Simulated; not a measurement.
Input for the unnamed code (plane-wave DFT, PAW):

```yaml
crystal:
  lattice:
    - [4.9499128483, -3.698491383, 0.0]
    - [4.9499128483, 3.698491383, 0.0]
    - [0.0, 0.0, 6.361054934]
  atoms:
    - { symbol: K, position: [0.9719575325, 0.6809930066, 0.25] }
    - { symbol: K, position: [0.0280424675, 0.3190069934, 0.75] }
    - { symbol: K, position: [0.6809930066, 0.9719575325, 0.75] }
    - { symbol: K, position: [0.3190069934, 0.0280424675, 0.25] }
    - { symbol: P, position: [0.7461111984, 0.2538888016, 0.25] }
    - { symbol: P, position: [0.2538888016, 0.7461111984, 0.75] }
    - { symbol: Au, position: [0.5, 0.5, 0.0] }
    - { symbol: Au, position: [0.5, 0.5, 0.5] }
basis:
  ecutwfc: 420
kpoints:
  mp_grid: { grid: [4, 4, 4] }
  band_path:
    path:
      - [[0.0, 0.0, 0.0], [0.5, 0.5, 0.0], [0.38957066, 0.61042934, 0.0]]
      - [[-0.38957066, 0.38957066, 0.0], [0.0, 0.0, 0.0], [0.0, 0.0, 0.5], [-0.38957066, 0.38957066, 0.5]]
      - [[0.38957066, 0.61042934, 0.5], [0.5, 0.5, 0.5], [0.5, 0.5, 0.0]]
      - [[0.0, 0.0, 0.0], [0.0, 0.5, 0.0], [0.0, 0.5, 0.5], [0.0, 0.0, 0.5], [0.5, 0.5, 0.5]]
    npoints: 4
hamiltonian:
  xc: hse06
scf:
  occupations: { method: gaussian, width: 0.02 }
output:
  forces: true
  stress: true
  eigenvalues: true
  populations: true
  dos: { projected: true, de: 0.02 }
  bader: false
  write_density: true
  write_potential: true
  elf: true
  volumetric_format: npy
```

Launched with
```bash
dft run input.yaml --threads 2 --pin off --max-ram 5120MiB --backend cpu --events-out ev --progress --plain --runs-dir out
```

Method: DFT HSE06, scalar-relativistic, plane waves, PAW in the unnamed code.

Part of what the program printed, abridged (iterations and final results):

```
SCF iter   1: F=—  HF=-33965.222565 eV  |F-HF|=—  |Δ(HF+E_count)|=         —  Δρ=2.29e-3  dr2=1.32e-2  ethr=1.77e-3  ⟨swp⟩=14.6  Hψ=4987  notcnv=1
SCF iter   2: F=—  HF=-33965.224645 eV  |F-HF|=—  |Δ(HF+E_count)|=   2.08e-3  Δρ=1.19e-3  dr2=5.42e-3  ethr=1.57e-5  ⟨swp⟩=7.5  Hψ=3793  notcnv=0  defer=17
SCF iter   3: F=—  HF=-33965.223612 eV  |F-HF|=—  |Δ(HF+E_count)|=   1.03e-3  Δρ=4.86e-4  dr2=5.23e-4  ethr=6.15e-7  ⟨swp⟩=2.5  Hψ=4628  notcnv=0  defer=4
SCF iter   4: F=-33965.223742 eV  HF=-33965.223699 eV  |F-HF|=4.30e-5  |Δ(HF+E_count)|=   8.66e-5  Δρ=1.89e-4  dr2=6.37e-5  ethr=6.15e-7  ⟨swp⟩=3.1  Hψ=2250  notcnv=0  defer=2
SCF 1 stopped early in 4 iterations: F = -33965.223742 eV  dr2 = 6.37e-5
Initial density: handed on by an earlier stage of this run
Initial wavefunctions: those handed on with the density
Functional: x = pbe(κ = 0.804, μ = 0.21951497) + 0.25 (exact − pbe) at short range (hse, ω = 0.20786987 Å⁻¹), c = pbe(β = 0.06672455); HSE06 as pw.x's `hse` composes it (authors' and Libxc's form: `xc: wpbeh`)
Exchange kernel: α = 0.2500, screened, ω = 0.2079 Å⁻¹, Wigner–Seitz truncation, v(0) = 1046.8439 eV·Å³, q-mesh 4×4×4, nearest image of the exchange supercell L = 24.72 Å, pair-density grid 27×27×30, without the augmentation charges, whose exchange is taken in its separable form by FFT convolution over the k-point mesh (sized by the pseudopotential files, 40×40×45 at the most), smooth part of the exact exchange by density-matrix convolution
Frozen-core exchange: fock
SCF iter   1: F=—  HF=-33975.569752 eV  |F-HF|=—  |Δ(HF+E_count)|=         —  Δρ=6.50e-3  dr2=1.67e-1  ethr=7.58e-7  ⟨swp⟩=11.0  Hψ=5850  notcnv=0
SCF iter   2: F=—  HF=-33975.539534 eV  |F-HF|=—  |Δ(HF+E_count)|=   3.02e-2  Δρ=4.11e-3  dr2=7.49e-2  ethr=7.58e-7  ⟨swp⟩=6.3  Hψ=4495  notcnv=0  defer=1
SCF iter   3: F=—  HF=-33975.523874 eV  |F-HF|=—  |Δ(HF+E_count)|=   1.57e-2  Δρ=1.19e-3  dr2=3.67e-3  ethr=7.58e-7  ⟨swp⟩=5.0  Hψ=3851  notcnv=0
SCF iter   4: F=—  HF=-33975.541888 eV  |F-HF|=—  |Δ(HF+E_count)|=   1.80e-2  Δρ=7.96e-4  dr2=2.07e-3  ethr=7.58e-7  ⟨swp⟩=5.0  Hψ=3661  notcnv=0
SCF iter   5: F=—  HF=-33975.541250 eV  |F-HF|=—  |Δ(HF+E_count)|=   6.39e-4  Δρ=8.88e-5  dr2=4.58e-5  ethr=7.58e-7  ⟨swp⟩=3.9  Hψ=2378  notcnv=0
SCF iter   6: F=—  HF=-33975.541561 eV  |F-HF|=—  |Δ(HF+E_count)|=   3.11e-4  Δρ=1.01e-4  dr2=3.07e-5  ethr=1.29e-8  ⟨swp⟩=5.0  Hψ=3688  notcnv=0
SCF iter   7: F=-33975.541551 eV  HF=-33975.541552 eV  |F-HF|=6.43e-7  |Δ(HF+E_count)|=   9.18e-6  Δρ=2.01e-5  dr2=1.32e-6  ethr=1.29e-8  ⟨swp⟩=4.0  Hψ=2385  notcnv=0
SCF 2 stopped early in 7 iterations: F = -33975.541551 eV  dr2 = 1.32e-6
  Residual-converged pass: ⟨swp⟩=4.0  Hψ=2771  notcnv=0  max |occ|·‖R‖ = 6.5e-6 eV (tolerance 6.7e-6 eV) dr2=1.32e-6  dr2_onsite=8.71e-8  max |Δocc| = 0.0e0
hybrid outer 1: dexx = +2.077e-2 eV, tail = 7.02e-5 eV
Exchange kernel: α = 0.2500, screened, ω = 0.2079 Å⁻¹, Wigner–Seitz truncation, v(0) = 1046.8439 eV·Å³, q-mesh 4×4×4, nearest image of the exchange supercell L = 24.72 Å, pair-density grid 27×27×30, without the augmentation charges, whose exchange is taken in its separable form by FFT convolution over the k-point mesh (sized by the pseudopotential files, 40×40×45 at the most), smooth part of the exact exchange by density-matrix convolution
Frozen-core exchange: fock
SCF iter   1: F=—  HF=-33975.541710 eV  |F-HF|=—  |Δ(HF+E_count)|=         —  Δρ=6.50e-5  dr2=1.00e-5  ethr=4.18e-7  ⟨swp⟩=6.4  Hψ=2692  notcnv=0
SCF iter   2: F=—  HF=-33975.541708 eV  |F-HF|=—  |Δ(HF+E_count)|=   2.23e-6  Δρ=1.83e-5  dr2=8.16e-7  ethr=1.04e-8  ⟨swp⟩=3.0  Hψ=2351  notcnv=0
SCF iter   3: F=—  HF=-33975.541711 eV  |F-HF|=—  |Δ(HF+E_count)|=   3.35e-6  Δρ=3.92e-6  dr2=4.38e-8  ethr=2.35e-10  ⟨swp⟩=5.2  Hψ=2920  notcnv=0  defer=7
SCF iter   4: F=—  HF=-33975.541711 eV  |F-HF|=—  |Δ(HF+E_count)|=   9.41e-8  Δρ=7.89e-7  dr2=3.30e-9  ethr=3.48e-11  ⟨swp⟩=5.6  Hψ=2766  notcnv=0  defer=23
SCF iter   5: F=—  HF=-33975.541711 eV  |F-HF|=—  |Δ(HF+E_count)|=  5.24e-10  Δρ=2.37e-7  dr2=3.56e-9  ethr=2.82e-12 (applied; sched 2.70e-12)  ⟨swp⟩=3.6  Hψ=2353  notcnv=0  defer=6
SCF iter   6: F=—  HF=-33975.541711 eV  |F-HF|=—  |Δ(HF+E_count)|=   1.65e-8  Δρ=2.57e-7  dr2=4.07e-9  ethr=2.50e-12 (applied; sched 1.00e-12)  ⟨swp⟩=3.0  Hψ=2246  notcnv=0
SCF iter   7: F=-33975.541711 eV  HF=-33975.541711 eV  |F-HF|=7.28e-12  |Δ(HF+E_count)|=   6.24e-9  Δρ=3.93e-8  dr2=2.21e-12  ethr=2.20e-12 (applied; sched 1.00e-12)  ⟨swp⟩=2.2  Hψ=1959  notcnv=0
SCF 3 converged in 7 iterations: F = -33975.541711 eV  dr2 = 2.21e-12
  Residual-converged pass: ⟨swp⟩=3.0  Hψ=1984  notcnv=0  max |occ|·‖R‖ = 8.8e-7 eV (tolerance 8.9e-7 eV) dr2=2.79e-12  dr2_onsite=4.51e-13  max |Δocc| = 0.0e0
hybrid outer 2: dexx = +8.952e-7 eV, tail = 2.90e-8 eV, Δε = 3.21e-3 eV (about 8.06e-5 eV left of the loop's levels), ΔF = 1.89e-3 eV/Å (tail 4.95e-4)
hybrid SCF converged: 2 outer / 14 inner (+4 warm-up), last move |dexx| = 8.95e-7 eV, tail = 2.90e-8 eV
Stability not checked: this state was not tested for a lower state beside it, because the functional holds exact exchange (a hybrid, or Hartree-Fock), whose exchange loop this test does not read (fock_operator; see scf.lower_state_search)
Free energy (F): -33975.541708 eV
Frozen-core exchange: fock
Harris-Foulkes:  -33975.541708 eV  (|F-HF|=7.28e-12)
Internal energy: -33975.541708 eV  (E = F + TS)
E sigma→0 (E₀):  -33975.541708 eV
Fermi energy:    6.996023 eV
--- Per-component energies (eV) ---
  E_band       = -1427.758745
  E_kinetic    = 2367.161871
  E_local      = -9402.139600  (includes V_loc(G=0)·N_el)
  E_nonlocal   = 265.400526
  E_hartree    = 3850.735382
  E_xc         = -896.468140
  E_vxc        = -1057.713504  (∫ρ·V_xc dr)
  E_exx        = -253.288725  (= α·E_x^exact, valence–valence)
  E_paw        = -23658.714223  (= ΣΔE_a)
  E_vpaw       = -795.364961  (= ΣTr[D̂ρ^β])
  E_aug_tail   = 0.002881  (compensation charges beyond the density's cutoff)
  E_ewald      = -6243.705783
  E_core_change = -4.525899  (= ΣΔE_core)
  E_smearing   =  0.000000  (= −TS)
--- Forces (eV/Å), atoms counted from 1 ---
  atom   1  K      0.02067837     0.00558360     0.00000000
  atom   2  K     -0.02067837    -0.00558360     0.00000000
  atom   3  K      0.02067837    -0.00558360     0.00000000
  atom   4  K     -0.02067837     0.00558360     0.00000000
  atom   5  P      0.00000000     0.20411372     0.00000000
  atom   6  P      0.00000000    -0.20411372     0.00000000
  atom   7  Au     0.00000000     0.00000000     0.00000000
  atom   8  Au     0.00000000     0.00000000     0.00000000
--- Stress (GPa, compression-positive) ---
       -0.318839       0.000000       0.000000
        0.000000      -0.724285       0.000000
        0.000000       0.000000      -0.768287
  P = ⅓ Tr σ = -0.6038 GPa (-6.038 kbar)
--- Band table (eV; the first three rows and the last of 21) ---
  k-point 0: bands = ["-103.1750", "-103.1743", "-53.4950", "-53.4763", "-53.3045", "-53.2900", "-53.2875", "-53.2783", "-27.3256", "-27.2886", "-27.2638", "-27.2638", "-9.6692", "-9.6082", "-9.5759", "-9.5255", "-9.4861", "-9.4442", "-9.4408", "-9.4352", "-9.3521", "-9.3419", "-9.2794", "-9.2696", "-4.9573", "-3.5263", "0.4098", "0.4847", "0.9496", "1.2202", "1.7322", "1.8608", "1.8729", "2.1846", "2.3408", "2.4622", "3.2800", "4.8239", "4.8569", "4.8838", "5.0468", "6.2424", "7.7478", "8.4467", "8.6436", "9.4585", "9.8472", "11.2005", "11.6951", "11.9965", "12.0690"]
  k-point 1: bands = ["-103.1749", "-103.1744", "-53.4920", "-53.4788", "-53.3010", "-53.2896", "-53.2878", "-53.2824", "-27.3202", "-27.2940", "-27.2638", "-27.2638", "-9.6442", "-9.6060", "-9.5638", "-9.5604", "-9.5485", "-9.4307", "-9.4084", "-9.3884", "-9.3841", "-9.3653", "-9.2684", "-9.2667", "-4.7753", "-3.7777", "0.6627", "0.7827", "1.0786", "1.3786", "1.7485", "1.7987", "1.8660", "1.9616", "2.2056", "2.2711", "2.9484", "3.6971", "4.9639", "5.1772", "5.3471", "6.1309", "8.7726", "8.8512", "9.0596", "9.6724", "9.9234", "11.1472", "11.2284", "11.2938", "11.6480"]
  k-point 2: bands = ["-103.1746", "-103.1746", "-53.4852", "-53.4852", "-53.2920", "-53.2920", "-53.2887", "-53.2887", "-27.3071", "-27.3071", "-27.2638", "-27.2638", "-9.6111", "-9.6111", "-9.5859", "-9.5859", "-9.4946", "-9.4946", "-9.3937", "-9.3937", "-9.3767", "-9.3767", "-9.2588", "-9.2588", "-4.3082", "-4.3082", "1.3055", "1.3055", "1.3769", "1.3769", "1.4107", "1.4107", "1.9736", "1.9736", "1.9855", "1.9855", "2.7779", "2.7779", "5.2076", "5.2076", "5.7371", "5.7371", "9.3047", "9.3047", "9.9643", "9.9643", "10.7465", "10.7465", "11.0635", "11.0635", "11.3338"]
  k-point 20: bands = ["-103.1746", "-103.1746", "-53.4852", "-53.4852", "-53.2920", "-53.2920", "-53.2887", "-53.2887", "-27.2955", "-27.2955", "-27.2753", "-27.2753", "-9.6607", "-9.6607", "-9.5941", "-9.5941", "-9.4815", "-9.4815", "-9.3873", "-9.3873", "-9.3493", "-9.3493", "-9.2683", "-9.2683", "-4.2357", "-4.2357", "1.3036", "1.3036", "1.4068", "1.4068", "1.4092", "1.4092", "1.9435", "1.9435", "1.9635", "1.9635", "2.9896", "2.9896", "5.0981", "5.0981", "5.1650", "5.1650", "9.3754", "9.3754", "10.1454", "10.1454", "10.8024", "10.8024", "11.3502", "11.3502", "12.0845"]
--- Löwdin populations: 8 sites ---
  site symbol q [e]
     0      K      8.3599
     1      K      8.3599
     2      K      8.3599
     3      K      8.3599
     4      P      6.2010
     5      P      6.2010
     6     Au     18.8280
     7     Au     18.8280
  spilling = 0.005983 (of n_electrons = 84.000000)
```

The run converged.

Spin–orbit coupling is left out, which can shift energies with elements as heavy as these.

The HSE06 single point behind this (8 atoms in its input) took 21 min (wall time) on 2 threads (processor not recorded). The unnamed code was a development build.
